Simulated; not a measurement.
TaSe2:

```xyz
3
Lattice="3.5098 0.0000 0.0000 -1.7549 3.0396 0.0000 0.0000 0.0000 6.5996" Properties=species:S:1:pos:R:3 pbc="T T T"
Ta    0.0000    0.0000    0.0000
Se    0.0000    2.0264    1.6275
Se    1.7549    1.0132    4.9721
```

The cell is a database's computed one.

Program: an electronic-structure code. Alike in all runs: potentials or basis built-in PAW; cell as given; cutoff (eV) 420.

Order these runs on this cell by their pressure, lowest first.
A. level PBE+U; spin off; U Ta d U = 6.2 eV; k mesh 9 × 9 × 4; smearing fermi-dirac 0.05 eV; points for each segment of the path 14; hubbard projectors ortho-atomic (the default); double counting fll (the default); mesh quality not flagged
B. level PBEsol; spin SOC, no magnetisation; k mesh 9 × 9 × 4; smearing methfessel-paxton 0.05 eV; mesh quality not flagged
C. level PBE; spin off; k mesh 3 × 3 × 2; smearing fermi-dirac 0.05 eV; mesh quality coarse

B (-2.7 GPa), C (0.8 GPa), A (4.3 GPa).

Caveats: some runs use coarse meshes; this functional lacks dispersion, which binds the layers, so the pressure and a relaxed spacing across them are unreliable; U without spin polarisation on a metal has little footing (some runs); the PAW data sets come from PBE, with cores solved anew for the run's functional, which leaves a small shift of forces and pressure (some runs).

Cost: 3 timed runs behind this (inputs of 3 atoms) took 0.65 to 20 s of wall time each, on 2 threads of Arm Neoverse V1 or Arm Neoverse V2. For example: PBE single point, 0.65 s; PBE+U band structure, 7.7 s. Each time covers all that its run computed. The hosts were shared with other jobs. The program was a development build.
